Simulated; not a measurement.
**HgTe with phosphorus replacing Te: a ladder of calculations**

Cell of run 1: a supercell of HgTe (space group P3_121) built from a Materials Project structure (computed, not necessarily an observed phase), with all atoms left at the host's positions.

Space group C2 (No. 5); a = 16.1269, b = 9.3109, c = 10.4232 Å.

| site | Wyckoff | site symmetry | x | y | z |
| --- | --- | --- | --- | --- | --- |
| Hg1 | 2a | 2 | 0.0000 | 0.8419 | 0.0000 |
| Hg2 | 4c | 1 | 0.2500 | 0.5919 | 0.0000 |
| Hg4 | 2a | 2 | 0.0000 | 0.3419 | 0.0000 |
| Hg5 | 4c | 1 | 0.1710 | 0.8290 | 0.6667 |
| Hg6 | 4c | 1 | 0.4210 | 0.5790 | 0.6667 |
| Hg7 | 4c | 1 | 0.9210 | 0.5790 | 0.6667 |
| Hg8 | 4c | 1 | 0.1710 | 0.3290 | 0.6667 |
| P | 2b | 2 | 0.0000 | 0.7572 | 0.5000 |
| Te14 | 4c | 1 | 0.2500 | 0.5072 | 0.5000 |
| Te16 | 2b | 2 | 0.0000 | 0.2572 | 0.5000 |
| Te17 | 4c | 1 | 0.1286 | 0.8714 | 0.1667 |
| Te18 | 4c | 1 | 0.3786 | 0.6214 | 0.1667 |
| Te19 | 4c | 1 | 0.8786 | 0.6214 | 0.1667 |
| Te20 | 4c | 1 | 0.1286 | 0.3714 | 0.1667 |

One atom of each set is listed; the run and its k-mesh use a cell of 24 atoms with edges of 9.31, 9.31, 10.42 Å.

Relaxed positions (PBE, cell held):

Hg1 (0.0000, 0.8406, 0.0000)
Hg2 (0.2538, 0.5942, 0.9923)
Hg4 (0.0000, 0.3383, 0.0000)
Hg5 (0.1386, 0.8180, 0.6258)
Hg6 (0.4117, 0.5876, 0.6662)
Hg7 (0.9347, 0.5768, 0.6578)
Hg8 (0.1710, 0.3360, 0.6725)
P (0.0000, 0.7399, 0.5000)
Te14 (0.2529, 0.5050, 0.4980)
Te16 (0.0000, 0.2583, 0.5000)
Te17 (0.1296, 0.8698, 0.1681)
Te18 (0.3807, 0.6209, 0.1666)
Te19 (0.8804, 0.6238, 0.1685)
Te20 (0.1283, 0.3794, 0.1713)

All runs are DFT with the program (plane waves and PAW, scalar-relativistic unless spin–orbit coupling is named, Γ-centred meshes, Fermi–Dirac smearing where given) in this cell, at cell charge -1.

Run 1: PBE, atoms at the host's positions; 420 eV, 3×3×2 k-points, smearing 0.01 eV.
Run 2: PBE, atoms relaxed; 420 eV, 3×3×2 k-points, smearing 0.01 eV.
Run 3: r2SCAN, at the relaxed atoms; 500 eV, 3×3×2 k-points, smearing 0.01 eV.

| run | Hg5 V_zz (η) | Hg7 V_zz (η) | P V_zz (η) |
| --- | --- | --- | --- |
| 1 | -39.9 (0.18) | -40.8 (0.09) | -8.46 (0.45) |
| 2 | 38.1 (0.46) | -50.3 (0.09) | 2.62 (0.13) |
| 3 | ? | ? | ? |

V_zz in 10²¹ V/m²; 3 of the 14 sets of like atoms are followed.

Q: Estimate the row of run 3.

A: Hg5: 43.0 (0.46); Hg7: -58.0 (0.08); P: 2.76 (0.24). It lies nearest to run 2, from whose tensors on these sites it differs by 7.67 at most (largest principal value of the difference, on Hg7). Taken one at a time, the positions of the atoms (as given or relaxed) move the tensors on these sites by up to 28.26 (largest principal value of the change, on Hg5), the functional (r2SCAN with its higher cutoff) by 7.67 (Hg7). On some sites the largest principal value moves to another axis from run to run, and the sign of V_zz can flip with it.

The defect repeats with the cell of 24 atoms, so it feels its images: sites between two images don't show the values beside a lone defect, and zeros or small values of η there can come from the images' arrangement. Hg carries a gradient in the pure host already, so the values there aren't the defect's effect alone. A uniform background compensates the cell's charge. Leaving out spin–orbit coupling shifts gradients on Hg by a few per cent in wide-gap crystals, and can shift them far more where the calculated gap is small or absent, as here. The relaxation keeps the site symmetry 2 of the start, so the impurity can move only along its axis; a start off the site could end lower. In run 1 the atoms aren't at the calculated equilibrium (largest force 1.7 eV/Å).

Run times: 3 timed runs behind this (inputs of 24 atoms) took 93 s to 7.4 min of wall time each, on 4 threads of Arm Neoverse V1. Launch command: `dft run input.yaml --threads 4 --pin off --max-ram 8192MiB --backend cpu --events-out ev --progress --plain --runs-dir out`. The machines were shared, and the program was a development build.
